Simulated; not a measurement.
# TaS₂: a line through an energy map, part 2 of 2

How does the energy of TaS2 (P6_3/mmc, No. 194; 6 atoms in the cell) vary with c/a of the conventional cell, at volume per atom = 18.893 Å³?

DFT PBEsol+D3(BJ), scalar-relativistic, plane waves, PAW. Earlier steps stand in the parts before.

## Step 11: Point (18.893 Å³, 3.806)

Input file input.yaml:

```yaml
crystal:
  lattice:
    - [3.2519174271, 0.0, 0.0]
    - [-1.6259587136, 2.8162431029, 0.0]
    - [0.0, 0.0, 12.3777733029]
  atoms:
    - { symbol: Ta, position: [0.0, 0.0, 0.25] }
    - { symbol: Ta, position: [0.0, 0.0, 0.75] }
    - { symbol: S, position: [0.3333333333, 0.6666666667, 0.1113394182] }
    - { symbol: S, position: [0.6666666667, 0.3333333333, 0.6113394182] }
    - { symbol: S, position: [0.3333333333, 0.6666666667, 0.3886605818] }
    - { symbol: S, position: [0.6666666667, 0.3333333333, 0.8886605818] }
basis:
  ecutwfc: 420
kpoints:
  mp_grid: { grid: [15, 15, 4] }
hamiltonian:
  xc: pbesol
  pseudopotentials: { kind: paw }
  dispersion: d3bj
scf:
  occupations: { method: gaussian, width: 0.15 }
output:
  forces: true
  stress: true
  eigenvalues: true
```

The run is started by

```
> dft run input.yaml --threads 4 --pin off --max-ram 8192MiB --backend cpu --events-out ev --progress --plain --runs-dir out
```

The program printed, cut to the lines that bear on the results:

```text
[...]
SCF converged after 7 iterations
Free energy (F): -23160.910132 eV
[...]
E sigma→0 (E₀):  -23160.882490 eV
Entropy (-TS):   -0.055285 eV (-9.214 meV/atom)
Fermi energy:    9.881653 eV
[...]
--- Forces (eV/Å), atoms counted from 1 ---
  atom   1  Ta    -0.00000000     0.00000000    -0.00000000
  atom   2  Ta     0.00000000    -0.00000000     0.00000000
  atom   3  S      0.00000000    -0.00000000     2.14433934
  atom   4  S     -0.00000000     0.00000000     2.14433934
  atom   5  S      0.00000000     0.00000000    -2.14433934
  atom   6  S     -0.00000000     0.00000000    -2.14433934
[...]
--- Stress (GPa, compression-positive) ---
       -6.435214      -0.000000       0.000000
       -0.000000      -6.435214      -0.000000
        0.000000      -0.000000     -24.296606
  P = ⅓ Tr σ = -12.3890 GPa (-123.890 kbar)
--- Band table (eV; the first three rows and the last of 81) ---
[...]
```

It took 7.5 s on 4 threads of Arm Neoverse N1, shared host; peak memory 0.55 GiB.

Energy on the map's scale: 136 meV/atom.

## Step 12: Point (18.893 Å³, 3.899)

input.yaml, as its differences from that of step 11:

```diff
@@ -2,5 +2,5 @@
   lattice:
-    - [3.2519174271, 0.0, 0.0]
-    - [-1.6259587136, 2.8162431029, 0.0]
-    - [0.0, 0.0, 12.3777733029]
+    - [3.2258834849, 0.0, 0.0]
+    - [-1.6129417425, 2.7936970476, 0.0]
+    - [0.0, 0.0, 12.5783648845]
   atoms:
@@ -26 +26,5 @@
   eigenvalues: true
+  write_density: true
+  write_potential: true
+  elf: true
+  volumetric_format: npy
```

The run is started by

```
> dft run input.yaml --threads 4 --pin off --max-ram 8192MiB --backend cpu --events-out ev --progress --plain --runs-dir out
```

The program printed, cut to the lines that bear on the results:

```text
[...]
SCF converged after 7 iterations
Free energy (F): -23160.681702 eV
[...]
E sigma→0 (E₀):  -23160.653662 eV
Entropy (-TS):   -0.056079 eV (-9.346 meV/atom)
Fermi energy:    9.850492 eV
[...]
--- Forces (eV/Å), atoms counted from 1 ---
  atom   1  Ta     0.00000000     0.00000000     0.00000000
  atom   2  Ta    -0.00000000    -0.00000000    -0.00000000
  atom   3  S     -0.00000000    -0.00000000     2.37012690
  atom   4  S      0.00000000    -0.00000000     2.37012690
  atom   5  S     -0.00000000     0.00000000    -2.37012690
  atom   6  S      0.00000000     0.00000000    -2.37012690
[...]
--- Stress (GPa, compression-positive) ---
       -5.031244      -0.000000       0.000000
        0.000000      -5.031244       0.000000
        0.000000       0.000000     -27.340010
  P = ⅓ Tr σ = -12.4675 GPa (-124.675 kbar)
--- Band table (eV; the first three rows and the last of 81) ---
[...]
```

Wall time 9.7 s (4 threads of Arm Neoverse N1, shared host); peak memory 0.55 GiB.

Density in a lattice plane of the grid's cell (edges 3.23 and 12.58 Å, at 0.000 of the third edge), which holds Ta.

Ten even steps from '0' (0.02 e/Å³) to '9' (3.77 e/Å³):
```
000000
000100
000100
830003
891019
830003
000100
000100
000000
000000
000000
000100
000100
830003
891019
830003
000100
000100
000000
000000
```
Columns run along the first of these edges and rows up along the second, over one cell in 6 and 20 even steps from the bottom left corner. Atoms in the plane (fractional): Ta at (0.00, 0.25), Ta at (0.00, 0.75).

ELF in the same plane.

Ten even steps from '0' (0.00) to '9' (0.80):
```
016861
139993
138983
862526
082328
962526
138983
139993
016861
000000
016861
139993
138983
962526
082328
862526
138983
139993
016861
000000
```
Columns run along the first of these edges and rows up along the second, over one cell in 6 and 20 even steps from the bottom left corner. Atoms in the plane (fractional): Ta at (0.00, 0.25), Ta at (0.00, 0.75).

Both are smooth fields of the valence electrons: close to the nuclei they are not physical.

Outside the cores ELF peaks at 0.93 beside S, off the lines to its neighbours, 0.9 Å from S.

Energy on the map's scale: 174 meV/atom.

## Step 13: Results

The summary covers parts 1 to 2.

```
c/a of the conventional cell  step  energy (meV/atom)  slope (meV/atom per unit)  pressure (GPa)  largest force on an atom (eV/Å)
                       3.064     3                147                       −430          −11.05                             0.22
                       3.139     4                118                       −347          −11.16                             0.39
                       3.215     5                 95                       −261          −11.31                             0.58
                       3.294     6                 78                       −169          −11.49                             0.79
                       3.374     7                 68                        −74          −11.67                             1.00
                       3.456     8                 66                         19          −11.83                             1.23
                       3.541     9                 71                        110          −11.97                             1.47
                       3.627    10                 85                        200          −12.12                             1.70
                       3.716     –                106                        286          −12.26                             1.92
                       3.806    11                136                        369          −12.39                             2.14
                       3.899    12                174                        450          −12.47                             2.37
```

Energies count from the relaxed crystal. Rows without a step come from runs not printed here or follow by symmetry. Slopes come from the forces (and the stress, where the cell changes), not from differences of energies.

**Reading.** Along the line the energy is lowest at 3.456, 66 meV/atom from the zero. A fit to energies and slopes at the lowest point and its two neighbours puts the minimum at 3.4394, with a curvature of about 1100 meV/atom per (unit)². The highest point computed, at 3.899, lies 108 meV/atom above the lowest. This is one cut through a surface in two coordinates; the map's lowest point lies off it. A rigid map gives upper bounds: relaxing the other coordinates can only lower a point. The runs treat Ta without spin-orbit coupling.
